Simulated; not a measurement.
One structure, 3 elements: SnO, SnS, SnSe

Plane-wave DFT with scalar-relativistic PAW potentials, cutoff 500 eV, Γ-centred meshes chosen by cell and gap, Gaussian smearing with energies taken to zero width. Every cell was relaxed (cell and atoms) in a run of its own, within the symmetry of its start. Functional: r2SCAN.

All members share space group Fm-3m and the same sites; only the element on one set of sites changes (O, S, Se). Members needn't be the stable form of their composition. Energies over the elements, where given, are against the elements' standard states in the same functional (H₂, N₂, O₂ and halogens uncorrected, Hg as a solid). The first member:

Space group Fm-3m (No. 225). a = 5.075 Å, b = 5.075 Å, c = 5.075 Å, α = 90.00°, β = 90.00°, γ = 90.00°
```tsv
atom	site	symmetry	x	y	z
O	4a	m-3m	0.0000	0.0000	0.0000
Sn	4b	m-3m	0.5000	0.0000	0.0000
```

| compound | V (Å³/atom) | a (Å) | gap on mesh (eV) | energy over elements (eV/atom) |
| --- | --- | --- | --- | --- |
| SnO | 16.34 | 5.075 | 0.75 | -0.741 |
| SnSe | 27.24 | 6.018 | 0.46 | -0.411 |

Question: Predict the member with S.

Answer: V (Å³/atom) 24.52, a (Å) 5.811, gap on mesh (eV) 0.46, energy over elements (eV/atom) -0.391. Interpolating linearly in period between O and Se would give 21.79 Å³/atom (11.1 % too small) and a gap of 0.61 eV, with -0.576 eV/atom over the elements. Over the whole series the volume grows at each step down the group; the gap narrows; binding against the elements is strongest for O.

Run times: 6 timed runs behind this (inputs of 2 to 32 atoms) needed 13 to 41 s of wall time each (median 31 s), on 1 to 10 threads of Intel Xeon Platinum 8259CL (Skylake/Cascade Lake) or Intel Xeon at 2.5 GHz (Skylake/Cascade Lake), where recorded. Launch command of the longest: `dft run input.yaml --threads 10 --pin off --max-ram 40960MiB --backend cpu --events-out ev --progress --plain --runs-dir out`. Some hosts were shared, so the times are rough. The program was a development build.
